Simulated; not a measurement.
SnAs:

```
Sn As
1.0
     0.00000    2.84050    2.84050
     2.84050    0.00000    2.84050
     2.84050    2.84050    0.00000
Sn As
1 1
Direct
  0.00000 0.00000 0.00000
  0.50000 0.50000 0.50000
```

- Program: an electronic-structure code
- Task: relaxation of cell and atoms
- Functional: RPBE
- Dispersion: D3(BJ)
- Potentials or basis: all-electron LAPW, scalar-relativistic
- Basis error allowed: 0.001 eV/atom
- k mesh: 8 × 8 × 8
- Occupations: fermi-dirac, width 0.05 eV
- Spin: no spin polarisation

At the start: volume 22.92 Å³/atom.

Problem. Where does the relaxation end?

Solution. Over 4 steps the energy falls by 142.3 meV/atom and the volume is 19.71 Å³/atom (-14.0 %); space group Fm-3m (No. 225, to 0.05 Å).

Step by step:
```
step  energy change (eV)  largest force (eV/Å)  volume (Å³)
   1              0.0000                0.0000        45.84
   2             -0.2846                0.0000        39.45
   3             -0.2846                0.0000        39.42
   4             -0.2846                0.0000        39.42
```

Final structure:
```
CELL_PARAMETERS angstrom
0.00000 2.70135 2.70135
2.70135 0.00000 2.70135
2.70135 2.70135 0.00000
ATOMIC_POSITIONS crystal
Sn 0.00000 0.00000 0.00000
As 0.50000 0.50000 0.50000
```

Caveat: the volume moved by -14 % from the deposited cell, more than functionals usually miss.

Run time: the RPBE+D3(BJ) cell relaxation behind this (2 atoms in its input) took 21 s on one thread of Arm Neoverse V1, with a peak memory of 0.32 GiB. The command was `dft run input.yaml --threads 1 --pin off --max-ram 3072MiB --backend cpu --events-out ev --progress --plain --runs-dir out`. The host was shared, and the program was a development build.
